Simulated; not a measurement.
**From the elastic tensor of Cu3Pt to moduli and sound speeds**

The calculation used an electronic-structure code, DFT PBEsol, scalar-relativistic, plane waves, PAW. Cutoff 420 eV, 12×12×12 k-points (Γ-centred), Fermi-Dirac smearing of 0.15 eV. No spin polarisation.

Symmetry: Pm-3m, No. 221, cubic system. Conventional cell: a = 3.667 Å, b = 3.667 Å, c = 3.667 Å, α = 90.00°, β = 90.00°, γ = 90.00°. Cu (site symmetry 4/mmm) is surrounded by 8 Cu at 2.59 Å and 4 Pt at 2.59 Å. Pt (site symmetry m-3m) has 12 Cu at 2.59 Å as nearest neighbours.

In a metal, frequencies and elastic constants depend on the k mesh and the smearing, soft modes and shear constants most. Spin–orbit coupling is left out, which can shift energies with elements as heavy as these.

Relaxed-ion constants (GPa, on the Cartesian axes of the calculation):
```
248.3 173.7 173.7   0.0   0.0   0.0
173.7 248.3 173.7   0.0   0.0   0.0
173.7 173.7 248.3   0.0   0.0   0.0
  0.0   0.0   0.0 101.2   0.0   0.0
  0.0   0.0   0.0   0.0 101.2   0.0
  0.0   0.0   0.0   0.0   0.0 101.2
```

Density 12.986 g/cm³; 4 atoms in 49.32 Å³.

The values that follow are for a polycrystal of randomly turned grains, by Hill's mean where one number stands. In a crystal this anisotropic the Voigt and Reuss bounds lie far apart, so Hill's mean and the sound speeds and Debye temperature from it are rough.

With S = C⁻¹: B_V = (C11+C22+C33+2(C12+C13+C23))/9, G_V = (C11+C22+C33−C12−C13−C23+3(C44+C55+C66))/15, 1/B_R = S11+S22+S33+2(S12+S13+S23), 15/G_R = 4(S11+S22+S33−S12−S13−S23)+3(S44+S55+S66); Hill is their mean. Then v_l = √((B+4G/3)/ρ), v_t = √(G/ρ), v_m = [(2/v_t³+1/v_l³)/3]^(−1/3) and Θ = (ħ/k_B)·v_m·(6π²n/V)^(1/3) for n atoms in the volume V; E = 9BG/(3B+G), ν = (3B−2G)/(2(3B+G)) and A^U = 5G_V/G_R + B_V/B_R − 6.

| Property | Result |
| --- | --- |
| Bulk modulus, Voigt / Reuss / Hill | 198.6 / 198.6 / 198.6 GPa |
| Shear modulus, Voigt / Reuss / Hill | 75.6 / 60.0 / 67.8 GPa |
| Young's modulus | 183 GPa |
| Poisson ratio | 0.347 |
| Pugh ratio B/G | 2.93 (over 1.75, the rule of thumb for ductile) |
| Universal anisotropy index | 1.30 |
| Longitudinal and transverse sound speeds | 4718 and 2285 m/s |
| Debye temperature from the mean sound speed | 331 K |

Cost: 1 run of about 2.2 core-minutes, on Arm Neoverse V2 (shared hosts).